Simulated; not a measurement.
LiAg: from λ and ω_log to T_c (computed with an electronic-structure code)

Space group Pm-3m (No. 221), 2 atoms in the cell of the first input below: a = 3.169 Å, b = 3.169 Å, c = 3.169 Å, α = 90.00°, β = 90.00°, γ = 90.00°.

The structure is a measured one, not always of the ambient phase, relaxed without spin–orbit coupling to zero pressure (pressure 0.0 GPa with this functional, without spin–orbit coupling). Functional: PBE.

Input:

```yaml
crystal:
  lattice:
    - [3.16946904, 0.0, 0.0]
    - [0.0, 3.16946904, 0.0]
    - [0.0, 0.0, 3.16946904]
  atoms:
    - { symbol: Li, position: [0.0, 0.0, 0.0] }
    - { symbol: Ag, position: [0.5, 0.5, 0.5] }
basis:
  ecutwfc: 420
  ecutrho_ratio: 4
kpoints:
  mp_grid: { grid: [10, 10, 10] }
hamiltonian:
  xc: pbe
scf:
  occupations: { method: methfessel_paxton, width: 0.2 }
output: {}
phonons:
  supercell: [2, 2, 2]
  qpath:
    path:
      - [[0.0, 0.0, 0.0], [0.0, 0.5, 0.0], [0.5, 0.5, 0.0], [0.0, 0.0, 0.0], [0.5, 0.5, 0.5], [0.0, 0.5, 0.0]]
      - [[0.5, 0.5, 0.5], [0.5, 0.5, 0.0]]
    npoints: 6
  electrical_resistivity: { mesh: [20, 20, 20], temperatures: [50, 100, 200, 300, 500] }
  superconductivity: { mesh: [20, 20, 20], eliashberg_equations: false }
```

```bash
dft run input.yaml --threads 8 --pin off --max-ram 15360MiB --backend cpu --events-out ev --progress --plain --runs-dir out
```

Time: 29 s on 8 threads of Arm Neoverse V1 (shared host), peak memory 1.8 GiB.

On the finest mesh λ = 0.2959, ω_log = 11.880 meV, N(E_F) = 0.290 states per eV, spin and cell. λ by mesh: 20×20×20 0.296, 10×10×10 0.303, 5×5×5 0.223. ω_log by mesh: 11.88, 11.83, 12.53 meV.

Task: What T_c does McMillan's formula in the Allen–Dynes form give for μ* = 0.10?

Result: T_c = (ω_log/1.2) exp[−1.04(1+λ)/(λ − μ*(1+0.62λ))] = (137.86 K/1.2) × exp(−1.3477/0.1776) = 0.06 K. λ still moved by 2 % between the two finest meshes, so T_c isn't settled to the digits shown. By mesh, finest first, the same formula gives 0.06, 0.07, 0.00 K.

```json
{"μ*": "0.08", "McMillan (K)": "0.14", "Allen–Dynes with strong-coupling factors (K)": "0.14"}
{"μ*": "0.10", "McMillan (K)": "0.06", "Allen–Dynes with strong-coupling factors (K)": "0.06"}
{"μ*": "0.12", "McMillan (K)": "0.02", "Allen–Dynes with strong-coupling factors (K)": "0.02"}
{"μ*": "0.13", "McMillan (K)": "0.01", "Allen–Dynes with strong-coupling factors (K)": "0.01"}
{"μ*": "0.14", "McMillan (K)": "0.00", "Allen–Dynes with strong-coupling factors (K)": "0.00"}
{"μ*": "0.16", "McMillan (K)": "0.00", "Allen–Dynes with strong-coupling factors (K)": "0.00"}
{"μ*": "0.20", "McMillan (K)": "0.00", "Allen–Dynes with strong-coupling factors (K)": "0.00"}
```

Caveats: a T_c this low hangs on μ* by orders of magnitude and means in effect no superconductivity; small supercell, couplings not converged in it; λ is not converged in the mesh, and T_c depends on it steeply.

LiAg comes out as a weak-coupling metal, with λ = 0.2959 leaving little net attraction once the Coulomb repulsion is subtracted. The likely reason is electronic: the Ag 4d shell is filled and lies below the Fermi level, so the carriers are mainly broad s–p states with a low density of states, 0.290 states per eV, spin and cell, and their screened coupling to ionic displacements is modest. A stiff lattice is not the obvious culprit, since ω_log is only 11.880 meV, and soft modes favour a larger λ for a given electronic coupling.

Raising μ* suppresses T_c so sharply because it reduces the already small difference in the exponent's denominator, whereas ω_log enters only as a prefactor. The strong-coupling factors change nothing at the printed precision, as expected when λ is this small. The results therefore support weak conventional pairing, but the total λ cannot show how the coupling divides between Ag-dominated acoustic and Li-dominated optical vibrations.
